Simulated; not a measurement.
# LDA, PBE, PBEsol and r²SCAN on YTe

```
Y Te
1.0
     0.00000    3.04750    3.04750
     3.04750    0.00000    3.04750
     3.04750    3.04750    0.00000
Y Te
1 1
Direct
  0.00000 0.00000 0.00000
  0.50000 0.50000 0.50000
```

Atoms are numbered in the order listed.

The cell is COD entry 9008769, as deposited and not checked against the literature; nothing was relaxed.

Spin polarisation is left out, and whether a magnetic state lies lower isn't shown here.

No spin–orbit coupling, which matters for the heavy atoms here.

One fixed cell is solved with several functionals by all-electron LAPW, scalar-relativistically. A positive pressure means that the functional wants a larger cell.

Numerical set-up: a Γ-centred 12×12×12 k mesh, Fermi–Dirac smearing of 0.05 eV, basis error target 0.5 meV/atom, no spin polarisation.

```json
{"setting": "PBE", "P (GPa)": "2.42", "lowest level at Γ above −25 eV, from the valence-band top or, without a gap, the Fermi level (eV)": "-23.80"}
{"setting": "LDA", "P (GPa)": "?", "lowest level at Γ above −25 eV, from the valence-band top or, without a gap, the Fermi level (eV)": "-23.68"}
{"setting": "PBEsol", "P (GPa)": "-0.50", "lowest level at Γ above −25 eV, from the valence-band top or, without a gap, the Fermi level (eV)": "-23.70"}
{"setting": "r²SCAN", "P (GPa)": "2.44", "lowest level at Γ above −25 eV, from the valence-band top or, without a gap, the Fermi level (eV)": "?"}
```

What belongs in the row "LDA", column "P (GPa)"?

-2.26.

Give the missing entry: row "r²SCAN", column "lowest level at Γ above −25 eV, from the valence-band top or, without a gap, the Fermi level (eV)".

-24.91.

Time and hardware: 4 timed runs behind this (inputs of 2 atoms) took 10 to 41 s of wall time each, on one thread (processor not recorded). Launch command: `dft run input.yaml --threads 1 --pin off --max-ram 2048MiB --backend cpu --events-out ev --progress --plain --runs-dir out`. The program was a development build.
